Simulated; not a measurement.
**YSb: the effect of functional**

Crystal: YSb.

```
Sb Y
1.0
     0.00000    3.09500    3.09500
     3.09500    0.00000    3.09500
     3.09500    3.09500    0.00000
Sb Y
1 1
Direct
  0.00000 0.00000 0.00000
  0.50000 0.50000 0.50000
```

Alike in all runs:

```yaml
Program: an electronic-structure code
Task: single point
Potentials_or_basis: all-electron PAW datasets made for the crystal
k_mesh: 6 × 6 × 6
Occupations: fermi-dirac, width 0.05 eV
Spin: no spin polarisation
```

Q: One run gave: pressure -2.1 GPa. Which functional did it use?
A. PBE0
B. PBEsol
C. HSE06

A: B.

```csv
functional,cutoff,pressure (GPa)
PBEsol,240 eV (chosen from the basis error),-2.1
HSE06,270 eV (chosen from the basis error),0.1
PBE0,270 eV (chosen from the basis error),0.1
```

Caveats: the k mesh is thin for a metal, which can move the energy by tens of meV per atom.

Wall time of the runs with 2 atoms in the input: PBEsol single point, 4.6 s; PBE0 single point, 3.8 min; HSE06 single point, 4.9 min. They ran on 2 threads of AMD EPYC 7R43 (Zen 3). This isn't a like-for-like benchmark. The hosts were shared, and the program was a development build.
